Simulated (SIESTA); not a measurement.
Crystal: AsP.

```
As P
1.0
     1.84263    1.06384    3.32627
    -1.84263    1.06384    3.32627
     0.00000   -2.12769    3.32627
As P
1 1
Direct
  0.77252 0.77252 0.77252
  0.22748 0.22748 0.22748
```

The cell comes from a database or a generator and needn't be the stable form of this composition.

- Program: SIESTA 5.4.2
- Task: single point
- Functional: PBE
- Potentials or basis: PseudoDojo 0.4 standard (PBE files)
- Basis: DZP (energy shift 0.002 Ry)
- Grid cutoff: 500 Ry
- Energy shift: 0.002 Ry
- k mesh: 9 × 9 × 9
- Occupations: fermi-dirac, width 0.05 eV
- Spin: no spin polarisation

On this cell: pressure 3.2 GPa; largest force 0.256 eV/Å; band gap on the k mesh none (metal or under the smearing width).

The same run follows on a disturbed copy (atoms moved at random, drawn with an rms of 0.05 Å):

```
As P
1.0
     1.84263    1.06384    3.32627
    -1.84263    1.06384    3.32627
     0.00000   -2.12769    3.32627
As P
1 1
Direct
  0.77926 0.77912 0.76788
  0.22736 0.22317 0.23744
```

Question: What does the disturbed cell give?

Answer: The energy (extrapolated to zero smearing) moves by +4.9 meV/atom; pressure 3.6 GPa; largest force 0.464 eV/Å; band gap on the k mesh none (metal or under the smearing width).

Forces in eV/Å, atoms in the order of the input:
```
As   0.032 -0.264 -0.380
P   -0.032  0.263  0.380
```

Stress tensor (GPa, compression positive):
```
 3.20  0.02 -0.16
 0.02  4.02  1.26
-0.16  1.26  3.52
```

Caveats: semicore shells carry a single zeta, which can move pressures by several GPa and volumes by a few percent; the basis of atomic orbitals isn't converged, which shifts pressures, moduli and gaps.

Of two timed runs behind this (PBE single point; inputs of 2 atoms), the shorter needed 34 s of wall time and the longer 36 s, on one thread of Arm Neoverse V1. Launch command: `siesta AsP.fdf > AsP.out 2>&1`. The hosts were shared with other jobs.
